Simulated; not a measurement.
**TaS2: response to strain**

Aim: deform TaS2 (zz strain of -3 %) and compute stress, forces and field gradients with LAPW, PAW and all-electron datasets made for the crystal.

Method: DFT PBE, scalar-relativistic.

### Step 1. The structure to begin with

Symmetry: P6_3/mmc, No. 194, hexagonal system. The conventional cell has a = 3.314 Å, b = 3.314 Å, c = 12.097 Å, α = 90.00°, β = 90.00°, γ = 120.00°. Around Ta (site symmetry -6m2) lie 6 S at 2.47 Å. Around S (site symmetry 3m) lie 3 Ta at 2.47 Å.

Structure file:

```cif
data_structure
_symmetry_space_group_name_H-M 'P6_3/mmc'
_symmetry_Int_Tables_number 194
_cell_length_a 3.3140
_cell_length_b 3.3140
_cell_length_c 12.0970
_cell_angle_alpha 90.000
_cell_angle_beta 90.000
_cell_angle_gamma 120.000
_cell_volume 115.06
loop_
_atom_site_label
_atom_site_type_symbol
_atom_site_symmetry_multiplicity
_atom_site_Wyckoff_symbol
_atom_site_fract_x
_atom_site_fract_y
_atom_site_fract_z
_atom_site_occupancy
Ta1 Ta 2 b 0.00000 0.00000 0.25000 1
S1 S 4 f 0.33333 0.66667 0.12120 1
```

The file gives the conventional cell by its symmetry; the runs use the cell typed in the input.

Atoms are numbered in the order of the input: Ta1, Ta2, S3, S4, S5, S6.

### Step 2. The deformed structure

Space group P6_3/mmc before, P6_3/mmc after.

### Step 3. LAPW, all electrons

The input, input.yaml:

```yaml
crystal:
  lattice:
    - [3.3140007846, 0.0, 0.0]
    - [-1.6570003923, 2.8700088676, 0.0]
    - [0.0, 0.0, 11.73409]
  atoms:
    - { symbol: Ta, position: [0.0, 0.0, 0.25] }
    - { symbol: Ta, position: [0.0, 0.0, 0.75] }
    - { symbol: S, position: [0.3333333333, 0.6666666667, 0.1212] }
    - { symbol: S, position: [0.6666666667, 0.3333333333, 0.6212] }
    - { symbol: S, position: [0.3333333333, 0.6666666667, 0.3788] }
    - { symbol: S, position: [0.6666666667, 0.3333333333, 0.8788] }
kpoints:
  mp_grid: { grid: [7, 7, 2] }
  band_path:
    path:
      - [0.0, 0.0, 0.0]
      - [0.5, 0.0, 0.0]
      - [0.3333333333, 0.3333333333, 0.0]
      - [0.0, 0.0, 0.0]
      - [0.0, 0.0, 0.5]
      - [0.5, 0.0, 0.5]
      - [0.3333333333, 0.3333333333, 0.5]
      - [0.0, 0.0, 0.5]
      - [0.5, 0.0, 0.5]
    npoints: 5
scf:
  occupations: { method: fermi_dirac, width: 0.01 }
hamiltonian:
  xc: pbe
  pseudopotentials: { kind: all_electron, lapw: { basis_error: 0.0005 } }
output:
  forces: true
  stress: true
  eigenvalues: true
```

Command:

```bash
$ dft run input.yaml --threads 2 --pin off --max-ram 8192MiB --backend cpu --events-out ev --progress --plain --runs-dir out
```

What it wrote:

```text
LAPW: plane waves up to 8.919 Å⁻¹, error target 5.0e-4 eV per atom; small_component_spin mean_spin; S in spheres of 1.045 Å, 14 of its electrons in bands, Dirac shells []; Ta in spheres of 1.393 Å, 43 of its electrons in bands, Dirac shells []
Engine: dft
Pseudopotentials: kind: all_electron
Pseudopotential: Ta, LAPW, valence charge 43, Koelling and Harmon's equation, gaussian nucleus
Pseudopotential: S, LAPW, valence charge 14, Koelling and Harmon's equation, gaussian nucleus
Functional definition: PBE
  parameter kappa = 0.804
  parameter beta = 0.06672455060314922
  exchange = pbe_x(kappa = kappa, mu = beta*pi^2/3)
  correlation = pbe_c(beta = beta)
Crystal: 6 atoms, lattice volume = 111.605 Å³
Basis set: ecut = 303.04716613023095 eV, 1353 PW (Γ), exchange–correlation at level 2
Bands: 86, of which v1, the nominal top of the filled ones, is band 71 counted from 1 (70 counted from 0)
Symmetry: 24 space group operations
Space group: P63/mmc (ITA 194), of the structure as read, at distance tolerance 4.8e-5 Å
k-points: 16 of 98
Non-local potential: Ta, projectors of the file, none
Non-local potential: S, projectors of the file, none
Initial density: superposition of atomic densities (chi_scale 0.1, normalization cell, long waves kept (reshape's long-wave potential 0.20 eV rms))
Initial wavefunctions: plane waves of lowest kinetic energy (no species holds an atomic orbital)
Functional: x = pbe(κ = 0.804, μ = 0.2195149727645171), c = pbe(β = 0.06672455060314922)
iter 1 solved again at ethr=1.95e-3 eV; its pass at ethr=1.00e-1 eV (dr2=2.76e0 eV) is discarded
SCF iter   1: F=—  HF=-892596.111286 eV  |F-HF|=—  |Δ(HF+E_count)|=         —  Δρ=4.43e-2  dr2=2.77e0  ethr=1.95e-3  ⟨swp⟩=2.0  Hψ=8862  notcnv=0
preconditioner: auto → LDOS  [insulator: Δε(μ)=0.090 eV  Ē_g=16.967 eV  σ=0.010 eV  W_gap=0.67  n_scr=52 (ndim 8)  ℏωp=27.7 eV  f_vac=0.106  D(μ)=2.75/eV (n_scr^D=6)  ε∞_Penn≈3.7  β→1.0]
SCF iter   2: F=—  HF=-892595.791188 eV  |F-HF|=—  |Δ(HF+E_count)|=   3.20e-1  Δρ=3.04e-2  dr2=1.26e0  ethr=1.95e-3  ⟨swp⟩=3.1  Hψ=4545  notcnv=0
iter 3 solved again at ethr=6.64e-5 eV; its pass at ethr=8.86e-4 eV (dr2=9.42e-2 eV) is discarded
SCF iter   3: F=—  HF=-892595.096903 eV  |F-HF|=—  |Δ(HF+E_count)|=   6.94e-1  Δρ=7.44e-3  dr2=9.42e-2  ethr=6.64e-5  ⟨swp⟩=2.0  Hψ=7446  notcnv=0
SCF iter   4: F=—  HF=-892595.031841 eV  |F-HF|=—  |Δ(HF+E_count)|=         —  Δρ=3.10e-3  dr2=1.22e-2  ethr=6.64e-5  ⟨swp⟩=2.0  Hψ=4128  notcnv=0
the basis was enlarged: its passes take 2.1 MiB over the memory plan, 2 of 2 planned eigensolver slots
SCF iter   5: F=—  HF=-892595.021575 eV  |F-HF|=—  |Δ(HF+E_count)|=   1.03e-2  Δρ=7.02e-4  dr2=3.36e-4  ethr=8.56e-6  ⟨swp⟩=2.4  Hψ=4138  notcnv=0
SCF iter   6: F=—  HF=-892595.021931 eV  |F-HF|=—  |Δ(HF+E_count)|=   3.56e-4  Δρ=2.35e-4  dr2=5.70e-5  ethr=2.37e-7  ⟨swp⟩=3.0  Hψ=4049  notcnv=0
SCF iter   7: F=—  HF=-892595.021962 eV  |F-HF|=—  |Δ(HF+E_count)|=   3.11e-5  Δρ=4.18e-5  dr2=1.11e-6  ethr=4.02e-8  ⟨swp⟩=2.8  Hψ=3936  notcnv=0
SCF iter   8: F=-892595.021964 eV  HF=-892595.021964 eV  |F-HF|=2.17e-8  |Δ(HF+E_count)|=   1.19e-6  Δρ=8.83e-6  dr2=7.18e-8  ethr=7.81e-10  ⟨swp⟩=3.0  Hψ=4136  notcnv=0
SCF 1 converged in 8 iterations: F = -892595.021964 eV  dr2 = 7.18e-8
NSCF: frozen V_eff on 41 k-points
SCF converged after 8 iterations
Free energy (F): -892595.021964 eV
Harris-Foulkes:  -892595.021964 eV  (|F-HF|=2.17e-8)
Internal energy: -892595.021069 eV  (E = F + TS)
E sigma→0 (E₀):  -892595.021516 eV
Entropy (-TS):   -0.000894 eV (-0.149 meV/atom)
Fermi energy:    12.828473 eV
--- Per-component energies (eV) ---
  E_band       = -13908.152065
  E_kinetic    = 991529.919600
  E_xc         = -20042.481491
  E_electrostatic = -1864082.459178  (all electrons and nuclei)
  E_smearing   = -0.000894  (= −TS)
  E_closure    = 0.000000  (closes the sum)
  E_atoms      = -892553.068878  (free atoms, spherical and without spin; not in F)
  Σ components = -892595.021964   (vs F -892595.021964, Δ=0.00e0)
  Basis errors (estimates in eV, not in F): energy 2.5e-4 per atom: plane waves 2.3e-4 (1.3e-4 summed), levels above the bands 0.0e0, relativity 1.6e-8, radial functions 2.2e-5, core shells 3.0e-8; eigenvalues (radial functions only) 5.5e-7; not estimated: angular momenta, meshes, grids; target (lapw.basis_error) 5.0e-4; muffin-tin radii S 1.045 Å, Ta 1.393 Å
--- Forces (eV/Å), atoms counted from 1 ---
  atom   1  Ta     0.00000000    -0.00000000     0.00000000
  atom   2  Ta    -0.00000000     0.00000000     0.00000000
  atom   3  S      0.00000000     0.00000000    -0.94293965
  atom   4  S      0.00000000    -0.00000000    -0.94293965
  atom   5  S     -0.00000000     0.00000000     0.94293965
  atom   6  S     -0.00000000    -0.00000000     0.94293965
  max |Σ_I F_I| component: 3.85e-34 eV/Å
--- Stress (GPa, compression-positive) ---
        5.823079       0.000000       0.000000
        0.000000       5.823079       0.000000
        0.000000       0.000000      11.497137
  P = ⅓ Tr σ = 7.7144 GPa (77.144 kbar)
--- Band table (eV; the first three rows and the last of 16) ---
  k-point 0: bands = ["-382.3868", "-382.3868", "-382.3868", "-382.3868", "-382.3683", "-382.3683", "-203.9453", "-203.9453", "-203.9453", "-203.9453", "-203.9314", "-203.9314", "-203.9251", "-203.9251", "-203.9251", "-203.9251", "-192.2661", "-192.2661", "-192.2661", "-192.2661", "-137.0473", "-137.0473", "-137.0473", "-137.0473", "-137.0473", "-137.0473", "-137.0473", "-137.0473", "-137.0165", "-137.0165", "-137.0165", "-137.0165", "-55.0033", "-55.0033", "-21.5736", "-21.5734", "-21.4371", "-21.4371", "-21.4371", "-21.4371", "-6.8547", "-6.8546", "-6.8194", "-6.8194", "-6.8194", "-6.8194", "-6.8194", "-6.8194", "-6.8183", "-6.8183", "-6.8048", "-6.8048", "-6.8048", "-6.8048", "-1.6466", "-1.3329", "-0.0310", "0.5710", "6.3971", "7.7826", "10.0827", "10.0827", "10.1312", "10.1312", "10.2745", "11.3106", "11.3106", "11.3519", "11.3519", "12.8956", "13.6359", "14.7450", "15.9902", "15.9902", "16.2568", "16.2568", "16.2869", "16.2869", "16.4254", "16.4254", "17.5489", "17.7949", "20.7071", "21.3028", "22.6198", "22.9682"]
  k-point 1: bands = ["-382.3868", "-382.3868", "-382.3868", "-382.3868", "-382.3683", "-382.3683", "-203.9453", "-203.9453", "-203.9453", "-203.9453", "-203.9314", "-203.9314", "-203.9251", "-203.9251", "-203.9251", "-203.9251", "-192.2661", "-192.2661", "-192.2661", "-192.2661", "-137.0473", "-137.0473", "-137.0473", "-137.0473", "-137.0473", "-137.0473", "-137.0473", "-137.0473", "-137.0165", "-137.0165", "-137.0165", "-137.0165", "-55.0033", "-55.0033", "-21.5735", "-21.5735", "-21.4371", "-21.4371", "-21.4371", "-21.4371", "-6.8546", "-6.8546", "-6.8194", "-6.8194", "-6.8194", "-6.8194", "-6.8194", "-6.8194", "-6.8183", "-6.8183", "-6.8048", "-6.8048", "-6.8048", "-6.8048", "-1.5119", "-1.5119", "0.2847", "0.2847", "6.9768", "6.9768", "10.1064", "10.1064", "10.1064", "10.1064", "11.3320", "11.3320", "11.3320", "11.3320", "11.4516", "11.4516", "14.4432", "14.4432", "16.0674", "16.0674", "16.0674", "16.0674", "16.4142", "16.4142", "16.4142", "16.4142", "17.6819", "17.6819", "20.9469", "20.9469", "23.0350", "23.0350"]
  k-point 2: bands = ["-382.3868", "-382.3868", "-382.3868", "-382.3868", "-382.3683", "-382.3683", "-203.9453", "-203.9453", "-203.9453", "-203.9453", "-203.9314", "-203.9314", "-203.9251", "-203.9251", "-203.9251", "-203.9251", "-192.2661", "-192.2661", "-192.2661", "-192.2661", "-137.0473", "-137.0473", "-137.0473", "-137.0473", "-137.0473", "-137.0473", "-137.0473", "-137.0473", "-137.0165", "-137.0165", "-137.0165", "-137.0165", "-55.0004", "-55.0004", "-21.5612", "-21.5610", "-21.5012", "-21.5012", "-21.4516", "-21.4516", "-6.8504", "-6.8504", "-6.8232", "-6.8232", "-6.8216", "-6.8216", "-6.8176", "-6.8176", "-6.8151", "-6.8151", "-6.8069", "-6.8068", "-6.8052", "-6.8052", "-1.3545", "-1.0455", "0.0701", "0.6188", "6.7361", "8.0971", "9.3127", "9.4088", "9.7276", "10.3293", "10.4057", "10.6483", "10.8561", "10.9653", "11.3639", "12.7497", "13.4081", "13.9051", "15.8606", "16.0292", "16.0951", "16.3306", "16.3377", "16.5713", "16.6760", "16.8651", "18.8657", "19.1442", "21.5805", "21.8643", "22.1388", "22.6096"]
  k-point 15: bands = ["-382.3868", "-382.3868", "-382.3868", "-382.3868", "-382.3683", "-382.3683", "-203.9453", "-203.9453", "-203.9453", "-203.9453", "-203.9314", "-203.9314", "-203.9251", "-203.9251", "-203.9251", "-203.9251", "-192.2661", "-192.2661", "-192.2661", "-192.2661", "-137.0473", "-137.0473", "-137.0473", "-137.0473", "-137.0473", "-137.0473", "-137.0473", "-137.0473", "-137.0165", "-137.0165", "-137.0165", "-137.0165", "-54.9867", "-54.9867", "-21.7078", "-21.7078", "-21.6121", "-21.6121", "-21.5019", "-21.5019", "-6.8412", "-6.8412", "-6.8301", "-6.8301", "-6.8227", "-6.8227", "-6.8132", "-6.8132", "-6.8124", "-6.8124", "-6.8103", "-6.8103", "-6.8058", "-6.8058", "0.4558", "0.4558", "0.8041", "0.8041", "7.6581", "7.6581", "7.7115", "7.7115", "8.9488", "8.9488", "9.3605", "9.3605", "9.9661", "9.9661", "11.2160", "11.2160", "13.2377", "13.2377", "15.5380", "15.5380", "16.9880", "16.9880", "17.8844", "17.8844", "18.6366", "18.6366", "20.0038", "20.0038", "20.7487", "20.7487", "22.5168", "22.5168"]
```

It took 31 s on 2 threads of Intel Xeon Platinum 8488C (Sapphire Rapids), shared host; peak memory 0.7 GiB.

Read from it: pressure 7.71 GPa; no gap; largest force 0.943 eV/Å.

### Step 4. PAW with frozen cores

input.yaml, as its differences from that of step 3:

```diff
@@ -14,14 +14,2 @@
   mp_grid: { grid: [7, 7, 2] }
-  band_path:
-    path:
-      - [0.0, 0.0, 0.0]
-      - [0.5, 0.0, 0.0]
-      - [0.3333333333, 0.3333333333, 0.0]
-      - [0.0, 0.0, 0.0]
-      - [0.0, 0.0, 0.5]
-      - [0.5, 0.0, 0.5]
-      - [0.3333333333, 0.3333333333, 0.5]
-      - [0.0, 0.0, 0.5]
-      - [0.5, 0.0, 0.5]
-    npoints: 5
 scf:
@@ -30,3 +18,3 @@
   xc: pbe
-  pseudopotentials: { kind: all_electron, lapw: { basis_error: 0.0005 } }
+  pseudopotentials: { kind: paw }
 output:
@@ -35 +23,2 @@
   eigenvalues: true
+  efg: { contact_densities: true }
```

Command:

```bash
$ dft run input.yaml --threads 2 --pin off --max-ram 8192MiB --backend cpu --events-out ev --progress --plain --runs-dir out
```

What it wrote:

```text
Ta: output.efg is read without spin–orbit coupling, which moves field gradients at and beside such atoms by some per cent and up to a factor of two; PAW files take it under magnetization.noncollinear and magnetization.spin_orbit
Engine: dft
Pseudopotentials: kind: paw
Pseudopotential: Ta, paw, valence charge 13, recommended cutoff 420 eV (normal)
Pseudopotential: S, paw, valence charge 6, recommended cutoff 420 eV (normal)
Functional definition: PBE
  parameter kappa = 0.804
  parameter beta = 0.06672455060314922
  exchange = pbe_x(kappa = kappa, mu = beta*pi^2/3)
  correlation = pbe_c(beta = beta)
Crystal: 6 atoms, lattice volume = 111.605 Å³
Basis set: ecut = 420 eV, 2211 PW (Γ), exchange–correlation on 48×48×160 points (8 copies of the dense FFT grid, shifted against one another)
Bands: 31, of which v1, the nominal top of the filled ones, is band 25 counted from 1 (24 counted from 0)
Symmetry: 24 space group operations
Space group: P63/mmc (ITA 194), of the structure as read, at distance tolerance 4.8e-5 Å
k-points: 16 of 98
Non-local potential: Ta, projectors of the file, l = 0: 3, l = 1: 2, l = 2: 2, l = 3: 1
Non-local potential: S, projectors of the file, l = 0: 2, l = 1: 2, l = 2: 2
PAW form: soft (Blöchl's): semilocal exchange-correlation on the pseudo side does not see the compensation charge
PAW one-centre angular grid: Ta, 590 points (default); XC on 64 Gauss nodes
PAW one-centre angular grid: S, 110 points (default); XC on 64 Gauss nodes
Initial density: superposition of atomic densities (neutral atoms: chi_scale 0, normalization atom), corrected by the library's trained network
Initial wavefunctions: pseudopotential atomic-orbital guess
Functional: x = pbe(κ = 0.804, μ = 0.2195149727645171), c = pbe(β = 0.06672455060314922)
SCF iter   1: F=—  HF=-23478.867850 eV  |F-HF|=—  |Δ(HF+E_count)|=         —  Δρ=3.57e-3  dr2=5.62e-3  ethr=1.77e-3  ⟨swp⟩=6.2  Hψ=2298  notcnv=0
preconditioner: auto → Resta (q_TF=auto, 2.387 Å⁻¹)  ε∞=6.9  [insulator: Δε(μ)=0.072 eV  Ē_g=8.411 eV  σ=0.010 eV  W_gap=0.50  n_scr=26 (ndim 8)  ℏωp=20.5 eV  f_vac=0.007  D(μ)=3.11/eV (n_scr^D=14)  ε∞_Penn≈6.9]
SCF iter   2: F=—  HF=-23478.871649 eV  |F-HF|=—  |Δ(HF+E_count)|=   3.80e-3  Δρ=2.05e-3  dr2=1.96e-3  ethr=1.12e-5  ⟨swp⟩=2.6  Hψ=969  notcnv=0  defer=23
SCF iter   3: F=—  HF=-23478.875063 eV  |F-HF|=—  |Δ(HF+E_count)|=   3.41e-3  Δρ=1.79e-4  dr2=8.44e-5  ethr=3.93e-6  ⟨swp⟩=2.0  Hψ=806  notcnv=0  defer=7
automatic band count: iteration 3 solves 30 bands in place of 31: the levels show a gap, and the empty bands left out lie too high to hold charge; the band table lists the bands solved (type scf.n_extra_bands for more)
SCF iter   4: F=—  HF=-23478.874948 eV  |F-HF|=—  |Δ(HF+E_count)|=   1.15e-4  Δρ=5.16e-5  dr2=2.54e-6  ethr=1.69e-7  ⟨swp⟩=2.0  Hψ=676  notcnv=0  defer=7
SCF iter   5: F=—  HF=-23478.874950 eV  |F-HF|=—  |Δ(HF+E_count)|=   1.22e-6  Δρ=1.61e-5  dr2=2.51e-7  ethr=5.09e-9  ⟨swp⟩=2.0  Hψ=737  notcnv=0  defer=7
SCF iter   6: F=-23478.874950 eV  HF=-23478.874950 eV  |F-HF|=2.96e-9  |Δ(HF+E_count)|=   1.21e-7  Δρ=4.17e-6  dr2=3.02e-8  ethr=2.00e-10  ⟨swp⟩=5.6  Hψ=1732  notcnv=0
SCF 1 converged in 6 iterations: F = -23478.874950 eV  dr2 = 3.02e-8
SCF converged after 6 iterations
Free energy (F): -23478.874950 eV
Harris-Foulkes:  -23478.874950 eV  (|F-HF|=2.96e-9)
Internal energy: -23478.874059 eV  (E = F + TS)
E sigma→0 (E₀):  -23478.874504 eV
Entropy (-TS):   -0.000891 eV (-0.148 meV/atom)
Fermi energy:    10.228242 eV
--- Per-component energies (eV) ---
  E_band       = -352.953092
  E_kinetic    = 1167.578977
  E_local      = -2740.037631  (includes V_loc(G=0)·N_el)
  E_nonlocal   = 143.324945
  E_hartree    = 1042.939375
  E_xc         = -828.999434
  E_vxc        = -762.701468  (∫ρ·V_xc dr)
  E_paw        = -19195.259832  (= ΣΔE_a)
  E_vpaw       = -246.993721  (= ΣTr[D̂ρ^β])
  E_aug_tail   = 0.000300  (compensation charges beyond the density's cutoff)
  E_ewald      = -3068.420759
  E_smearing   = -0.000891  (= −TS)
  E_closure    = 0.000000  (closes the sum)
  Σ components = -23478.874950   (vs F -23478.874950, Δ=0.00e0)
--- Forces (eV/Å), atoms counted from 1 ---
  atom   1  Ta     0.00000000    -0.00000000     0.00000000
  atom   2  Ta     0.00000000     0.00000000     0.00000000
  atom   3  S     -0.00000000    -0.00000000    -0.94369799
  atom   4  S      0.00000000     0.00000000    -0.94369799
  atom   5  S      0.00000000    -0.00000000     0.94369799
  atom   6  S     -0.00000000     0.00000000     0.94369799
  max |Σ_I F_I| component: 2.22e-16 eV/Å
--- Stress (GPa, compression-positive) ---
        5.797050       0.000000       0.000000
       -0.000000       5.797050       0.000000
        0.000000       0.000000      11.494027
  P = ⅓ Tr σ = 7.6960 GPa (76.960 kbar)
--- PAW observables at the nuclei: V_zz in 10²¹ V/m², potentials from the cell's mean, atoms counted from 1 ---
  atom   1  Ta V_zz =   -17.524028   η = 0.0000   by run symmetry: allowed
            electrostatic potential = -14488.873952 V   contact ρ = 8154457.737606 e/Å³
  atom   2  Ta V_zz =   -17.524028   η = 0.0000   by run symmetry: allowed
            electrostatic potential = -14488.873952 V   contact ρ = 8154457.737606 e/Å³
  atom   3  S  V_zz =    -4.077488   η = 0.0000   by run symmetry: allowed
            electrostatic potential = -1638.210307 V   contact ρ = 19769.007916 e/Å³
  atom   4  S  V_zz =    -4.077488   η = 0.0000   by run symmetry: allowed
            electrostatic potential = -1638.210307 V   contact ρ = 19769.007916 e/Å³
  atom   5  S  V_zz =    -4.077488   η = 0.0000   by run symmetry: allowed
            electrostatic potential = -1638.210307 V   contact ρ = 19769.007916 e/Å³
  atom   6  S  V_zz =    -4.077488   η = 0.0000   by run symmetry: allowed
            electrostatic potential = -1638.210307 V   contact ρ = 19769.007916 e/Å³
--- Band table (eV; the first three rows and the last of 16) ---
  k-point 0: bands = ["-57.5978", "-57.5978", "-24.1647", "-24.1645", "-24.0314", "-24.0314", "-24.0314", "-24.0314", "-4.2544", "-3.9417", "-2.6371", "-2.0368", "3.7965", "5.1833", "7.4790", "7.4790", "7.5275", "7.5275", "7.6700", "8.7071", "8.7071", "8.7484", "8.7484", "10.2958", "11.0367", "12.1495", "13.3914", "13.3914", "13.6580", "13.6580"]
  k-point 1: bands = ["-57.5978", "-57.5978", "-24.1646", "-24.1646", "-24.0314", "-24.0314", "-24.0314", "-24.0314", "-4.1200", "-4.1200", "-2.3224", "-2.3224", "4.3763", "4.3763", "7.5027", "7.5027", "7.5027", "7.5027", "8.7284", "8.7284", "8.7284", "8.7284", "8.8493", "8.8493", "11.8465", "11.8465", "13.4685", "13.4685", "13.4685", "13.4685"]
  k-point 2: bands = ["-57.5949", "-57.5949", "-24.1524", "-24.1522", "-24.0955", "-24.0955", "-24.0460", "-24.0460", "-3.9621", "-3.6540", "-2.5366", "-1.9895", "4.1350", "5.4973", "6.7091", "6.8051", "7.1229", "7.7254", "7.8017", "8.0443", "8.2526", "8.3618", "8.7613", "10.1509", "10.8088", "11.3071", "13.2609", "13.4298", "13.4957", "13.7311"]
  k-point 15: bands = ["-57.5812", "-57.5812", "-24.3021", "-24.3021", "-24.2064", "-24.2064", "-24.0930", "-24.0930", "-2.1521", "-2.1521", "-1.8076", "-1.8076", "5.0552", "5.0552", "5.1088", "5.1088", "6.3470", "6.3470", "6.7580", "6.7580", "7.3638", "7.3638", "8.6171", "8.6171", "10.6356", "10.6356", "12.9376", "12.9376", "14.3882", "14.3882"]
```

Run time: 2.2 s. Hardware: 2 threads of Intel Xeon Platinum 8488C (Sapphire Rapids), shared host; peak memory 0.5 GiB.

This run gives: pressure 7.70 GPa; no gap; largest force 0.944 eV/Å; Vzz Ta1 -17.52 (η = 0.00), S3 -4.08 (η = 0.00) (10²¹ V/m²).

(Continued in part 2 of 2.)
